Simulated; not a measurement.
**InSe: the effect of strain**

InSe:

```
In Se
1.0
     5.82639   -2.05465    0.00000
     5.82639    2.05465    0.00000
    -1.72323    0.00000    4.58049
In Se
2 2
Direct
  0.88820 0.88820 0.04684
  0.11180 0.11180 0.95316
  0.66093 0.66093 0.66896
  0.33907 0.33907 0.33104
```

The cell comes from a database or a generator and needn't be the stable form of this composition.

Alike in all runs:

```yaml
Program: an electronic-structure code
Task: band structure
Functional: PBEsol
Potentials_or_basis: built-in PAW
Cutoff: "420 eV (not typed: the program's choice for these potentials)"
k_mesh: 6 × 6 × 5
Occupations: fermi-dirac, width 0.05 eV
Spin: no spin polarisation
Kind_of_strain: uniaxial
Path: "[[\"X\", \"G\", \"Y\"], [\"L\", \"G\", \"Z\"], [\"N\", \"G\", \"M\"], [\"R\", \"G\"]]"
Points_for_each_segment_of_the_path: 14
```

| strain | gap on the mesh (eV) | pressure (GPa) | largest force (eV/Å) |
| --- | --- | --- | --- |
| -0.04 | 1.29 | 0.6 | 0.52 |
| -0.02 | 1.29 | -0.3 | 0.29 |
| -0.01 | 1.28 | -0.8 | 0.17 |
| 0 | 1.27 | -1.2 | 0.06 |
| 0.01 | 1.27 | -1.5 | 0.11 |
| 0.02 | 1.26 | -1.9 | 0.18 |
| 0.04 | ? | ? | ? |

Q: What does the run with strain 0.04 give?

A: gap on the mesh 1.23 eV; pressure -2.6 GPa; largest force 0.36 eV/Å.

Worked out: A straight line through the other rows of the gap on the mesh, of slope -0.529 eV per unit of strain, extrapolates to 1.25 eV, against the run's 1.23. A straight line through the other rows of the pressure, of slope -41.6 GPa per unit of strain, extrapolates to -2.8 GPa, against the run's -2.6. A parabola through the other rows of the largest force, of slope 14.8 eV/Å per unit of strain there, extrapolates to 0.37 eV/Å, against the run's 0.36.

Caveats: the k mesh misses the band edges, so the gap on the mesh is wider than the one along the path; spin-orbit coupling is left out, which moves the levels of the heavy elements; the PAW data sets come from PBE, with cores solved anew for the run's functional, which leaves a small shift of forces and pressure.

Cost: 7 timed runs behind this (PBEsol band structure; inputs of 4 atoms) needed 13 to 19 s of wall time each (median 15 s), on 2 threads of Arm Neoverse V1. Launch command: `dft run input.yaml --threads 2 --pin off --max-ram 5632MiB --backend cpu --events-out ev --progress --plain --runs-dir out`. The hosts were shared, and the program was a development build.
